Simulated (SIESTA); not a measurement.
**YVO4 under changes of volume**

One of the cells (13.170 Å³/atom); the others are scaled copies at fixed shape and fractional positions:

```
Y V O
1.0
    -3.55000    3.55000    3.13500
     3.55000   -3.55000    3.13500
     3.55000    3.55000   -3.13500
Y V O
2 2 8
Direct
  0.75000 0.25000 0.50000
  0.00000 0.00000 0.00000
  0.25000 0.75000 0.50000
  0.50000 0.50000 0.00000
  0.65000 0.84000 0.19000
  0.59000 0.90000 0.69000
  0.65000 0.46000 0.81000
  0.21000 0.90000 0.31000
  0.10000 0.79000 0.69000
  0.16000 0.35000 0.81000
  0.10000 0.41000 0.31000
  0.54000 0.35000 0.19000
```

- Program: SIESTA 5.4.2
- Functional: PBEsol
- Potentials or basis: PseudoDojo 0.4 standard (PBEsol files)
- Basis: DZP (energy shift 0.003 Ry; two zetas on semicore shells)
- Grid cutoff: 800 Ry
- Energy shift: 0.003 Ry
- k mesh: 4 × 4 × 4
- Occupations: fermi-dirac, width 0.05 eV
- Spin: collinear spin, ferromagnetic start
- Starting moments: [0.0, 0.0, 2.0, 2.0, 0.0, 0.0, 0.0, 0.0, 0.0, 0.0, 0.0, 0.0] μB

```tsv
volume (Å³/atom)	energy over the lowest point (meV/atom)	pressure (GPa)	gap on the mesh (eV)	largest force (eV/Å)
12.379	109.73	25.3	3.18	5.116
12.643	72.65	19.9	3.12	4.585
12.906	?	?	?	?
13.170	22.66	10.8	3.02	3.631
13.433	8.23	6.8	2.97	3.204
13.696	0.00	3.3	2.92	2.809
```

Q: What does the run at 12.906 Å³/atom give?

A: Energy over the lowest point 43.90 meV/atom; pressure 15.1 GPa; gap on the mesh 3.07 eV; largest force 4.090 eV/Å.

Worked out: A Birch-Murnaghan fit of order 3 (a polynomial in V^(-2/3)) to the other rows has its minimum at 13.96 Å³/atom, just outside them, with B0 = V·E''(V) = 166 GPa and B' = 3.9 at fixed shape and positions, which overstates the stiffness. It gives 43.95 meV/atom at 12.906 Å³/atom, against the run's 43.90, and -dE/dV = 15.1 GPa, against 15.1. A straight line through the other rows of the gap, of slope -2.55 eV per unit of ln V (its deformation potential), gives 3.07 eV, against the run's 3.07.

Energies are extrapolated to zero smearing.

Caveats: the basis of atomic orbitals isn't converged, which shifts pressures, moduli and gaps; forces of over 1 eV/Å show positions far from the minimum, so gaps and moduli don't describe the material at rest.

A mesh can miss the band edges. Spin-orbit coupling on Y is left out.

Timing: 6 timed runs behind this (PBEsol single point; inputs of 12 atoms) took 8.1 to 9.8 min of wall time each (median 9 min), on one thread of Arm Neoverse V1. Launch command of the longest: `siesta < YVO4.fdf > YVO4.out 2>&1`. The hosts were shared with other jobs, which can slow a run.
